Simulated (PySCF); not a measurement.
# TaRu (P4/mmm) in PySCF: density of states with PBEsol

Aim: the density of states of TaRu with PBEsol.

Program: PySCF 2.14.0. These are calculated values, not measurements. Logs are shortened: lines on timing, memory, paths and dates and some standing lists are left out, and cuts for length are marked.

## (1) The structure

It takes space group P4/mmm (No. 123, tetragonal). The conventional cell has a = 3.053 Å, b = 3.053 Å, c = 3.389 Å, α = 90.00°, β = 90.00°, γ = 90.00°. Ta (site symmetry 4/mmm) has 8 Ru at 2.74 Å and 4 Ta at 3.05 Å as nearest neighbours. Around Ru (site symmetry 4/mmm) lie 8 Ta at 2.74 Å and 4 Ru at 3.05 Å.

## (2) Density of states, PBEsol

File run.py:

```python
import json
import numpy as np
from pyscf.pbc import gto, scf, dft, df

cell = gto.Cell()
cell.basis = {'Ru': 'DZVP-MOLOPT-SR-GTH-q16', 'Ta': 'DZVP-MOLOPT-SR-GTH-q13'}
cell.pseudo = {'Ru': 'GTH-PBE-q16', 'Ta': 'GTH-PBE-q13'}
cell.fromfile('POSCAR', format='poscar')
cell.ke_cutoff = 88  # hartree
cell.exp_to_discard = 0.02
cell.precision = 1e-08
cell.space_group_symmetry = True
cell.symmorphic = False
cell.max_memory = 5880  # MB
cell.verbose = 4
cell.build()

res = {}
kpts = cell.make_kpts([9, 9, 8], space_group_symmetry=True, time_reversal_symmetry=True)
cell.space_group_symmetry = False  # the mesh holds the operations; no search on the supercells of the integral code
mf = dft.KRKS(cell, kpts, xc='pbesol')
mf = mf.multigrid_numint()
mf = mf.smearing(sigma=0.00183747, method='fermi')  # hartree
mf.conv_tol = 1e-07
mf.max_cycle = 60

mf.kernel()
res.update(converged=bool(mf.converged), e_tot=mf.e_tot, nelec=cell.nelectron, nao=cell.nao, mesh=list(map(int, cell.mesh)), a=cell.lattice_vectors().tolist(), coords=cell.atom_coords().tolist(),
           mo_energy=[np.real(x).tolist() for x in mf.mo_energy], mo_occ=[np.real(x).tolist() for x in mf.mo_occ])
res.update(e_free=mf.e_free, e_zero=mf.e_zero)
res.update(kpts=kpts.kpts_scaled_ibz.tolist(), weights=kpts.weights_ibz.tolist())
res['parts'] = {k: float(np.real(v)) for k, v in mf.scf_summary.items() if np.isscalar(v)}
json.dump(res, open('results.json', 'w'))
if not mf.converged:
    raise SystemExit('SCF not converged')

print('levels (eV)')
for i, kp in enumerate(res['kpts'][:40]):
    print('k %7.4f %7.4f %7.4f  ' % tuple(kp), ' '.join('%.3f' % (x * 27.211386) for x in res['mo_energy'][i][:20]))

mf = mf.to_khf()  # unfold to the whole mesh
kpts = mf.kpts
# Mulliken populations
dm, s = np.asarray(mf.make_rdm1()), np.asarray(mf.get_ovlp())
sites = cell.aoslice_by_atom()[:, 2:]
tot = np.einsum('kij,kji->i', dm, s).real / len(kpts)
res['mulliken'] = [cell.atom_charge(i) - tot[a0:a1].sum() for i, (a0, a1) in enumerate(sites)]
print('Mulliken charges', np.round(res['mulliken'], 5))

# density of states, Gaussians of 0.15 eV
e = np.asarray(mf.mo_energy).real.reshape(1, -1) * 27.211386
ef = mf.get_fermi()
ef = np.max(ef) * 27.211386
x = np.arange(-15, 10.01, 0.1) + round(ef, 1)
dos = np.exp(-((x[:, None, None] - e) / 0.15) ** 2 / 2).sum(-1).T / (0.15 * np.sqrt(2 * np.pi) * len(kpts)) * 2
res.update(dos_e=x.tolist(), dos=dos.tolist())
for a, b in zip(x[::5], dos.T[::5]):
    print('%8.2f' % a, ' '.join('%9.4f' % y for y in b))

# density on a uniform mesh
grids = dft.gen_grid.UniformGrids(cell)
grids.mesh = [17, 17, 19]
grids.build()
ni = dft.numint.KNumInt()
rho = [ni.get_rho(cell, x, grids, kpts) for x in [dm]]
np.save('rho.npy', np.reshape(rho, (-1, *grids.mesh)))
res['done'] = True
json.dump(res, open('results.json', 'w'))
```

File POSCAR:

```
TaRu
1.0
    3.0530000000      0.0000000000      0.0000000000
    0.0000000000      3.0530000000      0.0000000000
    0.0000000000      0.0000000000      3.3890000000
Ta Ru
1 1
Direct
    0.5000000000      0.5000000000      0.5000000000
    0.0000000000      0.0000000000      0.0000000000
```

Potentials or basis: DZVP-MOLOPT-SR/GTH-PBE (potentials made for PBE).

The run is started by

```
$ OMP_NUM_THREADS=4 python -u run.py > log
```

The log of the run:

```text
pyscf/pbc/gto/cell.py:1403: UserWarning: Electron number 29 and spin 0 are not consistent in cell

  warnings.warn('Electron number %d and spin %d are not consistent '
Discarded 0 diffused primitive functions, 0 contracted functions
time reversal: False
k-points in IBZ                         weights
  0:  0.000000,  0.000000,  0.000000    1/648
  1:  0.000000,  0.000000,  0.500000    1/648
  2:  0.000000,  0.000000,  0.625000    2/648
  3:  0.000000,  0.000000,  0.750000    2/648
  4:  0.000000,  0.000000,  0.875000    2/648
  5:  0.555556,  0.000000,  0.000000    4/648
[... 67 lines left out ...]
 73:  0.888889,  0.888889,  0.750000    8/648
 74:  0.888889,  0.888889,  0.875000    8/648

******** <class 'pyscf.pbc.scf.smearing.SmearingKsymAdaptedKRKS'> ********
method = SmearingKsymAdaptedKRKS
initial guess = minao
damping factor = 0
level_shift factor = 0
DIIS = <class 'pyscf.scf.diis.CDIIS'>
diis_start_cycle = 1
diis_space = 8
diis_damp = 0
SCF conv_tol = 1e-07
SCF conv_tol_grad = None
SCF max_cycles = 60
direct_scf = True
direct_scf_tol = 1e-13

******** PBC SCF flags ********
N kpts (BZ) = 648
N kpts (IBZ) = 75
Exchange divergence treatment (exxdiv) = ewald
    madelung (= occupied orbital energy shift) = 0.054884074828164514
    Total energy shift due to Ewald probe charge = -1/2 * Nelec*madelung = -0.795819085008
DF object = <pyscf.pbc.df.fft.FFTDF object>
XC functionals = pbesol
small_rho_cutoff = 0
Uniform grid, mesh = [27 27 29]
Set gradient conv threshold to 0.000316228
nelec by numeric integration = 29.000000000000693
init E= -152.811488476477
    sigma = 0.00183747  Optimized mu = 0.870436471417  entropy = 0.307649017203
nelec by numeric integration = 29.00000000087117
    Total E(T) = -151.206851922392  Free energy = -151.207417218231  E0 = -151.207134570311
cycle= 1 E= -151.206851922392  delta_E=  1.6  |g|= 19.7  |ddm|= 61.3
    sigma = 0.00183747  Optimized mu = 0.731480333352  entropy = 0.119597761194
nelec by numeric integration = 28.99999999968388
    Total E(T) = -146.465813282008  Free energy = -146.466033039306  E0 = -146.465923160657
cycle= 2 E= -146.465813282008  delta_E= 4.74  |g|= 40.9  |ddm|=  110
    sigma = 0.00183747  Optimized mu = 0.794669725213  entropy = 0.20621126869
nelec by numeric integration = 28.99999999985098
    Total E(T) = -152.577336305015  Free energy = -152.577715212035  E0 = -152.577525758525
cycle= 3 E= -152.577336305015  delta_E= -6.11  |g|= 7.23  |ddm|= 98.8
    sigma = 0.00183747  Optimized mu = 0.788165575276  entropy = 0.401536207173
nelec by numeric integration = 28.99999999950244
    Total E(T) = -152.783440875143  Free energy = -152.784178685877  E0 = -152.78380978051
cycle= 4 E= -152.783440875143  delta_E= -0.206  |g|= 1.85  |ddm|=   17
    sigma = 0.00183747  Optimized mu = 0.792958552821  entropy = 0.37537345849
nelec by numeric integration = 28.999999999560014
    Total E(T) = -152.792961784792  Free energy = -152.793651522261  E0 = -152.793306653527
cycle= 5 E= -152.792961784792  delta_E= -0.00952  |g|= 1.03  |ddm|= 7.74
    sigma = 0.00183747  Optimized mu = 0.791465681454  entropy = 0.403432836543
nelec by numeric integration = 28.99999999953118
    Total E(T) = -152.796502342116  Free energy = -152.79724363785  E0 = -152.796872989983
cycle= 6 E= -152.796502342116  delta_E= -0.00354  |g|= 0.321  |ddm|= 2.23
    sigma = 0.00183747  Optimized mu = 0.791735738194  entropy = 0.404691288201
nelec by numeric integration = 28.999999999529646
    Total E(T) = -152.796823338484  Free energy = -152.797566946585  E0 = -152.797195142534
cycle= 7 E= -152.796823338484  delta_E= -0.000321  |g|= 0.156  |ddm|= 0.347
    sigma = 0.00183747  Optimized mu = 0.791855582445  entropy = 0.406309826334
nelec by numeric integration = 28.999999999528143
    Total E(T) = -152.796917839535  Free energy = -152.797664421651  E0 = -152.797291130593
cycle= 8 E= -152.796917839535  delta_E= -9.45e-05  |g|= 0.00464  |ddm|= 0.353
    sigma = 0.00183747  Optimized mu = 0.791848415354  entropy = 0.406266728261
nelec by numeric integration = 28.999999999528
    Total E(T) = -152.796918020468  Free energy = -152.797664523393  E0 = -152.797291271931
cycle= 9 E= -152.796918020468  delta_E= -1.81e-07  |g|= 0.00115  |ddm|= 0.019
    sigma = 0.00183747  Optimized mu = 0.791851637996  entropy = 0.406268358701
nelec by numeric integration = 28.999999999527947
    Total E(T) = -152.796918023008  Free energy = -152.79766452893  E0 = -152.797291275969
cycle= 10 E= -152.796918023008  delta_E= -2.54e-09  |g|= 0.000253  |ddm|= 0.00419
    sigma = 0.00183747  Optimized mu = 0.791853147501  entropy = 0.40627976884
nelec by numeric integration = 28.999999999527894
    Total E(T) = -152.796917992507  Free energy = -152.797664519394  E0 = -152.79729125595
Extra cycle  E= -152.796917992507  delta_E= 3.05e-08  |g|= 0.00156  |ddm|= 0.00355
converged SCF energy = -152.796917992507
levels (eV)
k  0.0000  0.0000  0.0000   -54.406 -46.609 -21.564 -21.513 -21.513 -13.316 -13.178 -13.178 12.750 15.597 15.820 19.142 19.142 20.011 21.986 23.356 25.924 26.043 26.043 28.624
k  0.0000  0.0000  0.5000   -54.402 -46.606 -21.597 -21.501 -21.501 -13.518 -13.190 -13.190 15.931 16.653 17.546 18.968 19.659 19.659 20.657 21.521 22.344 22.344 24.625 24.646
k  0.0000  0.0000  0.6250   -54.402 -46.607 -21.593 -21.503 -21.503 -13.489 -13.188 -13.188 15.083 16.743 17.053 19.532 19.532 19.628 20.542 22.045 22.787 22.787 24.830 24.872
k  0.0000  0.0000  0.7500   -54.404 -46.608 -21.581 -21.507 -21.507 -13.418 -13.184 -13.184 13.901 16.316 16.400 19.322 19.322 20.299 20.711 22.934 23.891 23.891 25.297 25.858
k  0.0000  0.0000  0.8750   -54.405 -46.608 -21.569 -21.511 -21.511 -13.346 -13.180 -13.180 13.053 15.803 15.968 19.185 19.185 20.090 21.622 23.296 25.264 25.264 25.743 27.629
k  0.5556  0.0000  0.0000   -54.394 -46.589 -21.659 -21.535 -21.491 -13.642 -13.313 -13.161 16.321 17.263 17.713 18.875 19.500 19.648 20.216 20.947 22.094 23.221 24.074 27.093
[... 32 lines left out ...]
k  0.7778  0.5556  0.7500   -54.389 -46.577 -21.663 -21.565 -21.555 -13.589 -13.361 -13.326 16.473 16.990 17.863 17.983 18.676 19.431 21.927 22.489 22.696 25.554 26.178 28.540
k  0.7778  0.5556  0.8750   -54.389 -46.579 -21.662 -21.564 -21.537 -13.598 -13.333 -13.307 16.269 16.830 17.853 17.916 18.736 19.460 22.017 22.253 22.926 24.850 25.377 27.709
Mulliken charges [ 0.29362 -0.29362]
    6.50    0.0000
    7.00    0.0000
    7.50    0.0000
    8.00    0.0000
    8.50    0.0000
    9.00    0.0000
[... 43 lines left out ...]
   31.00    0.8656
   31.50    0.8041
```

Wall time 5.1 min (4 threads of AMD EPYC (Zen 3), shared host); peak memory 2.2 GiB.

What came out:

- Free energy: -4157.8363 eV
- Band gap on the k mesh: none (metal or under the smearing width)
- Mulliken charges: Ta +0.29; Ru -0.29 e

Levels at points of the mesh, in eV from the Fermi level:
```
           k point  band 12  band 13  band 14  band 15  band 16  band 17
(0.00, 0.00, 0.00)    -2.41    -2.41    -1.54     0.44     1.81     4.38
(0.00, 0.00, 0.50)    -2.58    -1.89    -1.89    -0.89    -0.03     0.80
```

States per cell in windows of 1 eV (zero at the Fermi level; states under -8 eV left out):
```tsv
from (eV)	total
-8.0	0.18
-7.0	0.42
-6.0	1.76
-5.0	2.30
-4.0	2.85
-3.0	3.06
-2.0	1.22
-1.0	1.19
0.0	2.50
1.0	2.38
2.0	1.14
3.0	1.59
4.0	1.16
5.0	0.65
6.0	0.60
7.0	0.54
```

Caveat: Mulliken charges move with the basis; the basis of atomic orbitals isn't converged, which shifts pressures, moduli and gaps. The run has no spin-orbit coupling, so splittings on Ta are missing.
